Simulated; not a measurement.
**Sensitivity of the gradients in TlBr with a Br vacancy to the input**

Cell: a supercell of TlBr (space group Cmcm) built from a Materials Project structure (computed, not necessarily an observed phase), with all atoms left at the host's positions.

Space group Amm2 (No. 38); a = 9.9435, b = 13.2585, c = 12.4445 Å.

| site | Wyckoff | site symmetry | x | y | z |
| --- | --- | --- | --- | --- | --- |
| Tl1 | 4c | .m. | 0.2500 | 0.5000 | 0.2223 |
| Tl3 | 8f | 1 | 0.2500 | 0.6667 | 0.7223 |
| Tl7 | 2b | mm2 | 0.5000 | 0.5000 | 0.4444 |
| Tl8 | 2a | mm2 | 0.0000 | 0.5000 | 0.4444 |
| Tl9 | 4e | m.. | 0.5000 | 0.6667 | 0.9444 |
| Tl10 | 4d | m.. | 0.0000 | 0.6667 | 0.9444 |
| Br13 | 2a | mm2 | 0.0000 | 0.5000 | 0.6966 |
| Br14 | 4e | m.. | 0.5000 | 0.6667 | 0.1966 |
| Br15 | 4d | m.. | 0.0000 | 0.6667 | 0.1966 |
| Br18 | 4c | .m. | 0.2500 | 0.5000 | 0.9701 |
| Br20 | 8f | 1 | 0.2500 | 0.6667 | 0.4701 |

One atom of each set is listed; the run and its k-mesh use a cell of 23 atoms with edges of 9.09, 12.44, 9.94 Å.

Reference run. Level of theory: DFT, PBE, plane waves and PAW, scalar-relativistic, 420 eV cutoff, Γ-centred 3×3×2 k-points, Fermi–Dirac smearing 0.01 eV, cell charge +1.

(1) The input is changed as follows: `scf.initial_density.chi_scale`: not typed → 0.3; `scf.occupations.method`: fermi_dirac → methfessel_paxton; `kpoints.mp_grid.shift`: not typed → [0.5, 0.5, 0.5]. What happens to V_zz (10²¹ V/m²) and η?

## Answers

(1) 

```tsv
site	V_zz reference	η reference	V_zz changed	η changed
Tl1	3.31	0.80	3.31	0.81
Tl3	9.93	0.37	9.94	0.37
Tl7	17.16	0.25	17.23	0.26
Tl8	3.47	0.73	3.51	0.71
Tl9	3.45	0.18	3.47	0.16
Tl10	3.15	0.70	3.19	0.66
Br13	1.71	0.96	-1.65	0.97
Br14	-1.40	0.92	-1.37	1.00
Br15	3.11	0.81	3.03	0.84
Br18	1.66	0.91	1.62	0.89
Br20	-1.79	0.46	-1.73	0.45
```

The largest change of V_zz along a kept axis is on Br15, from 3.11 to 3.03. In per cent, |V_zz| changes by 0 to +1 on Tl, -3 to -2 on Br (all sites that start above 0.5, bar those whose gradient vanishes or changes sign or whose main axis turns by over 40°). On Br13 the largest principal value lies along another axis in the second run, so the two V_zz can't be compared directly. SCF iterations: 9 and 11. New warnings: symmetry narrowed by mesh.

On the reference run: The defect repeats with the cell of 23 atoms, so it feels its images: sites between two images don't show the values beside a lone defect, and zeros or small values of η there can come from the images' arrangement. Br and Tl carry a gradient in the pure host already, so the values there aren't the defect's effect alone. A uniform background compensates the cell's charge. Spin–orbit coupling is left out, which by the program's warning shifts gradients at and beside heavy atoms such as Tl by some per cent, and by up to a factor of two. The neighbours have not yet relaxed around the defect (largest force 0.22 eV/Å), so a real crystal will differ.

Of two timed runs behind this (inputs of 23 atoms), the shorter took 2.2 min of wall time and the longer 2.7 min, on one thread of Arm Neoverse V1. Launch command: `dft run input.yaml --threads 1 --pin off --max-ram 3072MiB --backend cpu --events-out ev --progress --plain --runs-dir out`. The machines were shared with other jobs. The program was a development build.
